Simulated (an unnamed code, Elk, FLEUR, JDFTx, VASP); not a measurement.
## One calculation of Ba, 7 ways

```
Ba
1.0
    -2.50650    2.50650    2.50650
     2.50650   -2.50650    2.50650
     2.50650    2.50650   -2.50650
Ba
1
Cartesian
  0.0000 0.0000 0.0000
```

Alike in all runs: task equation of state; functional PBE; k mesh 8 × 8 × 8; occupations fermi-dirac, width 0.05 eV; no spin polarisation; no spin-orbit coupling.

```
                                   program and potentials  plane-wave cutoff (eV)  notes  equilibrium volume (Å³/atom)  bulk modulus (GPa)
                   unnamed, unnamed-code PAW (earlier soft set)                     420      -                         62.93                 9.0
                        VASP, PBE PAW files Ba_sv, 520 eV                     520      -                         63.29                 9.1
                               FLEUR, all-electron, FLAPW                       -      -                         62.95                 9.0
                    JDFTx, PseudoDojo-SR-PBE-0.5-standard                     599      -                         62.90                 9.0
JDFTx, PseudoDojo-SR-PBE-0.5-standard with smoothed tails                     599      -                         62.89                 9.0
                    Elk, all-electron APW+lo, large basis                       -      -                         62.94                 9.0
          unnamed, all-electron LAPW, scalar-relativistic                       -      -                         62.93                 9.0
```

The equilibrium volume spans 62.89 (JDFTx, PseudoDojo-SR-PBE-0.5-standard with smoothed tails) to 63.29 Å³/atom (VASP, PBE PAW files Ba_sv, 520 eV), with all-electron results at 62.93 to 62.95. The bulk modulus spans 9.0 (unnamed code, all-electron LAPW, scalar-relativistic) to 9.1 GPa (VASP, PBE PAW files Ba_sv, 520 eV), with all-electron results at 9.0. For a metal such a mesh isn't converged, which the comparison doesn't need.

Differences between rows come from potentials, basis sets and numerical settings, since the functional is the same but for its coding. Runs on potential files found faulty are left out.

Wall times, where recorded: PBE equation of state in the unnamed code (2 runs), 5.8 to 12 s each on one thread. They ran on various Arm Neoverse and Intel Xeon processors. The hosts were shared, and the unnamed code was a development build.
